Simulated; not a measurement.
CdTe from a database structure, 4 atoms and 72 valence electrons in a cell of about 141 Å³, was run 11 times in a plane-wave code, each time on 2 threads of Arm Neoverse N1 (shared host). The times are single readings and vary with the host's load.

```csv
run,k mesh,irreducible k,cutoff (eV),plane waves,bands,SCF iterations,wall time,peak host memory (GiB)
"relaxation, PBE",6×6×4,21,420,2815,44,24,42 s,0.46
"relaxation, r2SCAN",6×6×4,21,500,3633,44,26,80 s,0.74
"bands, PBE",6×6×4,21,420,2779,41,7,?,?
"single point, r2SCAN",6×6×4,21,500,3633,41,7,?,?
"single point, HSE06",6×6×2,14,420,2779,41,14,?,?
"single point, PBE+SOC",6×6×4,21,420,2779,82,9,?,?
"single point, PBE0",6×6×2,14,420,2779,41,15,5.2 min,1.7
"single point, LDA",6×6×4,21,420,2779,41,7,14 s,0.41
"relaxation, PBEsol",6×6×4,21,420,2707,44,28,50 s,0.45
"Γ phonons, PBEsol",6×6×4,47,420,2707,44,15,?,?
"field response, PBE",6×6×4,47,420,2779,44,15,5.5 min,1.4
```

Question: What time and memory did the runs marked ? need?

Answer:

| run | wall time | peak host memory (GiB) |
| --- | --- | --- |
| single point, r2SCAN | 27 s | 0.71 |
| single point, HSE06 | 5.1 min | 1.7 |
| bands, PBE | 33 s | 0.56 |
| single point, PBE+SOC | 82 s | 0.99 |
| Γ phonons, PBEsol | 6.8 min | 1.4 |

Only the levels marked +SOC include spin-orbit coupling.
